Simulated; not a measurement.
The system is CdTe.

```
CELL_PARAMETERS angstrom
0.00000 3.20500 3.20500
3.20500 0.00000 3.20500
3.20500 3.20500 0.00000
ATOMIC_POSITIONS crystal
Te 0.75000 0.75000 0.75000
Cd 0.00000 0.00000 0.00000
```

| Item | Value |
| --- | --- |
| Program | unnamed code |
| Task | relaxation of cell and atoms |
| Functional | HF |
| Potentials or basis | built-in PAW |
| Cutoff | 420 eV (not typed: the program's choice for these potentials) |
| k mesh | 4 × 4 × 4 |
| Occupations | fermi-dirac, width 0.05 eV |
| Spin | no spin polarisation |

At the start: volume 32.92 Å³/atom.

Question: How do energy, volume and symmetry change on relaxing?

Answer: It ends after 7 steps and the volume is 38.56 Å³/atom (+17.1 %); space group F-43m (No. 216, to 0.05 Å).

Step by step:
| step | energy change (eV) | largest force (eV/Å) | volume (Å³) |
| --- | --- | --- | --- |
| 1 | 0.0000 | 0.0000 | 65.84 |
| 2 | -0.2187 | 0.0000 | 75.95 |
| 3 | -0.2186 | 0.0000 | 77.06 |
| 4 | -0.2178 | 0.0000 | 77.43 |
| 5 | -0.2511 | 0.0000 | 77.43 |
| 6 | -0.2522 | 0.0000 | 77.11 |
| 7 | -0.2508 | 0.0000 | 77.11 |

Final structure:
```
Te Cd
1.0
     0.00000    3.37832    3.37832
     3.37832    0.00000    3.37832
     3.37832    3.37832    0.00000
Te Cd
1 1
Direct
  0.75000 0.75000 0.75000
  0.00000 0.00000 0.00000
```

Caveat: the k mesh is coarse (spacing up to 0.42 Å⁻¹), so the values aren't converged, least of all with exact exchange; the volume moved by over 15 %; the plane-wave basis is chosen anew once the cell has moved, so the energies of steps on either side of that aren't comparable; the pressure holds a Pulay correction of +0.5 GPa for the finite cutoff; the volume moved by +17 % from the deposited cell, more than functionals usually miss; the PAW data sets come from PBE, with cores solved anew for the run's functional, which leaves a small shift of forces and pressure.

Timing: the HF cell relaxation behind this (2 atoms in its input) needed 1.9 min on 2 threads of Arm Neoverse V1, with a peak memory of 0.97 GiB. Command: `dft run input.yaml --threads 2 --pin off --max-ram 5632MiB --backend cpu --events-out ev --progress --plain --runs-dir out`. The host was shared with other jobs. The program was a development build.
